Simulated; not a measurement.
# KMnF3 (Pm-3m): a single-point run

The task is a single-point run on KMnF3 (Pm-3m). The structure is shown as the input types it.

Computed with an electronic-structure code (Kohn-Sham DFT, with the functional, basis and potentials that each input names (as first typed), unless a step's input says otherwise).

### 1 The structure to begin with

It takes space group Pm-3m (No. 221, cubic). The conventional cell has a = 4.186 Å, b = 4.186 Å, c = 4.186 Å, α = 90.00°, β = 90.00°, γ = 90.00°. K (site symmetry m-3m) has 12 F at 2.96 Å in its first shell of neighbours. Around Mn (site symmetry m-3m) lie 6 F at 2.09 Å. F (site symmetry 4/mmm) has 2 Mn at 2.09 Å and 4 K at 2.96 Å in its first shell of neighbours.

Structure file:

```cif
data_structure
_symmetry_space_group_name_H-M 'Pm-3m'
_symmetry_Int_Tables_number 221
_cell_length_a 4.1863
_cell_length_b 4.1863
_cell_length_c 4.1863
_cell_angle_alpha 90.000
_cell_angle_beta 90.000
_cell_angle_gamma 90.000
_cell_volume 73.37
loop_
_atom_site_label
_atom_site_type_symbol
_atom_site_symmetry_multiplicity
_atom_site_Wyckoff_symbol
_atom_site_fract_x
_atom_site_fract_y
_atom_site_fract_z
_atom_site_occupancy
K1 K 1 b 0.50000 0.50000 0.50000 1
Mn1 Mn 1 a 0.00000 0.00000 0.00000 1
F1 F 3 d 0.50000 0.00000 0.00000 1
```

### 2 The run

File input.yaml:

```yaml
crystal:
  lattice:
    - [4.1863346832, 0.0, 0.0]
    - [0.0, 4.1863346832, 0.0]
    - [0.0, 0.0, 4.1863346832]
  atoms:
    - { symbol: K, position: [0.5, 0.5, 0.5] }
    - { symbol: Mn, position: [0.0, 0.0, 0.0], spin: 5.0 }
    - { symbol: F, position: [0.5, 0.0, 0.0] }
    - { symbol: F, position: [0.0, 0.5, 0.0] }
    - { symbol: F, position: [0.0, 0.0, 0.5] }
basis:
  ecutwfc: 500
  ecutrho_ratio: 4
kpoints:
  mp_grid: { grid: [6, 6, 6] }
hamiltonian:
  xc: r2scan
  hubbard: { sites: [{ species: Mn, l: d, u_eff: 40.0 }] }
scf:
  occupations: { method: gaussian, width: 0.05 }
  max_iter: 100
output:
  forces: true
  stress: true
magnetization:
  spin_polarized: true
```

The run is started by

```
dft run input.yaml --threads 4 --pin off --max-ram 7168MiB --backend cpu --events-out ev --progress --plain --runs-dir out
```

What happens when this is run?

The program finished normally, with warnings (stability check not made). That alone doesn't make the input a sound one.

The suspect setting: hamiltonian.hubbard.sites is [{species: Mn, l: d, u_eff: 40.0}]. The Hubbard parameter is far from any physical value.

To check: delete hamiltonian.hubbard.sites.

Cost: of two timed runs behind this (inputs of 5 atoms), the shorter took 5.8 s of wall time and the longer 6.6 s, on 4 threads of Arm Neoverse V2. Among them: r2SCAN single point, 6.6 s. The hosts were shared, so the times are rough. The program was a development build.
